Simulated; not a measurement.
Cs2O (started from an entry of an open crystallographic database), relaxed with r2SCAN: space group R-3m (No. 166), trigonal; a = 4.188 Å, c = 20.270 Å in the conventional setting, 34.21 Å³ an atom. Cs is surrounded by 3 O at 2.85 Å; O is surrounded by 6 Cs at 2.85 Å. One-shot G0W0@r2SCAN in a plane-wave code on a 6×6×6 mesh (contour deformation, no spin-orbit coupling), from an r2SCAN gap of 1.316 eV over the mesh points (the G0W0 gap is indirect on the mesh); the number N of bands summed and the screening cutoff rise together. Spin-unpolarised throughout; all numbers are computed.

```
  N  cutoff (eV)  1000/N  G0W0 gap (eV)
245          100   4.082          1.546
574          180   1.742          1.703
```

Task: Lay a straight line in 1000/N through these rows.

Result: The slope is -0.0671 eV per unit of 1000/N and the intercept 1.820 eV.

Task: Predict the gap at N = 1103 (260 eV).

Result: 1.820 + (-0.0671) × 0.907 = 1.759 eV; the run gives 1.788 eV, +0.029 eV from the line.

Task: With that run's result added, what limit do the last two rows suggest?

Result: Their slope is (1.788 − 1.703)/(0.907 − 1.742) = -0.1018, which meets 1/N = 0 at 1.88 eV, against 1.820 eV from the first line. The slope steepens, so 1/N isn't yet asymptotic and the true limit probably lies higher still; the k mesh isn't extrapolated.

Spin-orbit coupling is left out.

Run times: 3 timed runs behind this (inputs of 3 atoms) took 3.4 to 15 min of wall time each, on one NVIDIA H100 GPU, with 2 threads of AMD EPYC 7R13 (Zen 3). The hosts were shared, so the times are rough. The program was a development build.
